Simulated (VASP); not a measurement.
A run of VASP 6.6.1 is set up as follows.

The input INCAR:

```
ALGO     = Normal         # electronic algorithm
EDIFF    = 1E-7           # SCF threshold, eV
ENCUT    = 520            # plane-wave cutoff, eV
GGA      = PE             # functional
ISIF     = 2              # what is computed and relaxed
ISMEAR   = -1             # smearing method
ISPIN    = 2              # spin polarisation
LASPH    = True           # aspherical terms in the spheres
LCHARG   = False          # write CHGCAR
LMAXMIX  = 4              # l up to which the mixer works
LORBIT   = 11             # projections on sites
LREAL    = False          # projectors in reciprocal space
LWAVE    = False          # write WAVECAR
MAGMOM   = 0 0 2 2 2 2    # initial moments
NBANDS   = 42             # bands
NELM     = 150            # most SCF steps
PREC     = Accurate       # precision mode
SIGMA    = 0.05           # smearing width, eV
```

File KPOINTS:

```
k-points
0
Gamma
  7 7 7
```

File POSCAR:

```
TaCo2
1.0
    0.0000000000      3.3550000000      3.3550000000
    3.3550000000      0.0000000000      3.3550000000
    3.3550000000      3.3550000000      0.0000000000
Ta Co
2 4
Direct
    0.7593210000      0.7492260000      0.7403490000
    0.4960060000      0.5060180000      0.5054770000
    0.1199590000      0.6253720000      0.1177370000
    0.1229240000      0.1238170000      0.6241890000
    0.6234740000      0.1278590000      0.1303830000
    0.1269650000      0.1309340000      0.1204230000
```

Potentials or basis: VASP PAW PBE potentials, release 64 (Ta_pv, Co).

The run is started by

```sh
$ cat potpaw_PBE.64/Ta_pv/POTCAR potpaw_PBE.64/Co/POTCAR > POTCAR
$ mpirun -np 1 vasp_std > vasp.out
```

Problem. What does it give for the band gap on the k mesh?

Solution. None (metal or under the smearing width).

Problem. Estimate the largest force.

Solution. 0.496 eV/Å.

Problem. Estimate the net moment.

Solution. 1.23 μB per cell.

Problem. What does it give for the site moments?

Solution. Ta -0.03; Co +0.33, +0.32 μB.

Forces in eV/Å, atoms in the order of the input:
```
Ta   0.414 -0.055 -0.184
Ta  -0.463 -0.077  0.075
Co   0.315  0.234  0.212
Co   0.160 -0.085  0.092
Co  -0.024 -0.036  0.095
Co  -0.402  0.019 -0.290
```

Spin-orbit coupling is left out, which matters for the levels of Ta.

Cost: the PBE single point behind this (6 atoms in its input) took 27 min (wall time) on one MPI rank of Intel Xeon Platinum 8375C (Ice Lake). The host was shared with other jobs, which can slow a run.
